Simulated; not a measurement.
An input and the part of its output that reports the observables at the nuclei.

The cell is a Materials Project structure (computed, not necessarily an observed phase), taken as it stands.

```yaml
crystal:
  lattice:
    - [7.3909374, 0.0, 0.0]
    - [0.0, 7.39842722, 0.0]
    - [0.0, 0.0, 9.6367719]
  atoms:
    - { symbol: H, position: [0.5, 0.5, 0.0] }
    - { symbol: H, position: [0.0, 0.0, 0.5] }
    - { symbol: H, position: [0.0, 0.0, 0.0] }
    - { symbol: H, position: [0.5, 0.5, 0.5] }
    - { symbol: H, position: [0.32838566, 0.65550685, 0.90948917] }
    - { symbol: H, position: [0.17161434, 0.84449315, 0.40948917] }
    - { symbol: H, position: [0.82838566, 0.84449315, 0.09051083] }
    - { symbol: H, position: [0.67161434, 0.65550685, 0.59051083] }
    - { symbol: H, position: [0.67161434, 0.34449315, 0.09051083] }
    - { symbol: H, position: [0.82838566, 0.15550685, 0.59051083] }
    - { symbol: H, position: [0.17161434, 0.15550685, 0.90948917] }
    - { symbol: H, position: [0.32838566, 0.34449315, 0.40948917] }
    - { symbol: H, position: [0.26836965, 0.58274209, 0.06477583] }
    - { symbol: H, position: [0.23163035, 0.91725791, 0.56477583] }
    - { symbol: H, position: [0.76836965, 0.91725791, 0.93522417] }
    - { symbol: H, position: [0.73163035, 0.58274209, 0.43522417] }
    - { symbol: H, position: [0.73163035, 0.41725791, 0.93522417] }
    - { symbol: H, position: [0.76836965, 0.08274209, 0.43522417] }
    - { symbol: H, position: [0.23163035, 0.08274209, 0.06477583] }
    - { symbol: H, position: [0.26836965, 0.41725791, 0.56477583] }
    - { symbol: H, position: [0.4249859, 0.73971773, 0.05038607] }
    - { symbol: H, position: [0.0750141, 0.76028227, 0.55038607] }
    - { symbol: H, position: [0.9249859, 0.76028227, 0.94961393] }
    - { symbol: H, position: [0.5750141, 0.73971773, 0.44961393] }
    - { symbol: H, position: [0.5750141, 0.26028227, 0.94961393] }
    - { symbol: H, position: [0.9249859, 0.23971773, 0.44961393] }
    - { symbol: H, position: [0.0750141, 0.23971773, 0.05038607] }
    - { symbol: H, position: [0.4249859, 0.26028227, 0.55038607] }
    - { symbol: I, position: [0.0, 0.49996612, 0.75] }
    - { symbol: I, position: [0.5, 3.388e-05, 0.25] }
    - { symbol: I, position: [0.0, 0.50003388, 0.25] }
    - { symbol: I, position: [0.5, 0.99996612, 0.75] }
    - { symbol: "N", position: [0.37592805, 0.62420923, 0.00581333] }
    - { symbol: "N", position: [0.12407195, 0.87579077, 0.50581333] }
    - { symbol: "N", position: [0.87592805, 0.87579077, 0.99418667] }
    - { symbol: "N", position: [0.62407195, 0.62420923, 0.49418667] }
    - { symbol: "N", position: [0.62407195, 0.37579077, 0.99418667] }
    - { symbol: "N", position: [0.87592805, 0.12420923, 0.49418667] }
    - { symbol: "N", position: [0.12407195, 0.12420923, 0.00581333] }
    - { symbol: "N", position: [0.37592805, 0.37579077, 0.50581333] }
kpoints:
  mp_grid: { grid: [4, 4, 3] }
scf:
  occupations: { method: fermi_dirac, width: 0.02 }
hamiltonian:
  xc: pbe
  pseudopotentials: { kind: paw }
output:
  forces: true
  stress: true
  populations: true
  efg:
    quadrupole_moments_barn: { H: 0.00285783, I: -0.68822, "N": 0.02044 }
    contact_densities: true
```

```sh
dft run input.yaml --threads 1 --pin off --max-ram 2560MiB --backend cpu --events-out ev --progress --plain --runs-dir out
```

Of the output, the block on the nuclei alone is shown; the set-up, the SCF iterations, energies, forces and stress are cut. One atom of each set with nearly equal values is shown.

```
--- PAW observables at the nuclei: V_zz in 10²¹ V/m², potentials from the cell's mean, atoms counted from 1 ---
  atom   1  H  V_zz =    -0.120102   η = 0.0745   by run symmetry: allowed   C_q = -0.0083 MHz
            electrostatic potential = -33.226977 V   contact ρ = 2.267399 e/Å³
  atom   5  H  V_zz =    +3.492289   η = 0.0406   by run symmetry: allowed   C_q = +0.2413 MHz
            electrostatic potential = -33.999917 V   contact ρ = 3.139605 e/Å³
  atom  13  H  V_zz =    +3.287990   η = 0.0594   by run symmetry: allowed   C_q = +0.2272 MHz
            electrostatic potential = -34.027290 V   contact ρ = 3.106818 e/Å³
  atom  21  H  V_zz =    +3.330155   η = 0.0522   by run symmetry: allowed   C_q = +0.2301 MHz
            electrostatic potential = -34.025247 V   contact ρ = 3.113404 e/Å³
  atom  29  I  V_zz =    +5.696892   η = 0.3215   by run symmetry: allowed   C_q = -94.8025 MHz
            electrostatic potential = -8882.409156 V   contact ρ = 1603916.027242 e/Å³
  atom  33  N  V_zz =    -4.709216   η = 0.0650   by run symmetry: allowed   C_q = -2.3275 MHz
            electrostatic potential = -506.490118 V   contact ρ = 1411.727864 e/Å³
```

The run took 1.9 min of wall time (1.9 min of CPU time) and 1.1 GiB at its peak, on 1 thread of Arm Neoverse V1 (aarch64; 8 cores open to the job, memory cap 2.5 GiB, no GPU), a shared host with a load of 0.6 a core.

The largest force is 0.3 eV/Å, so the atoms aren't at the calculated equilibrium and relaxing them would move these values. Without spin–orbit coupling the gradients at and beside I can be off by some per cent, at some sites by more. The lattice is static: at room temperature NH₃ may turn and average the couplings of its hydrogen.
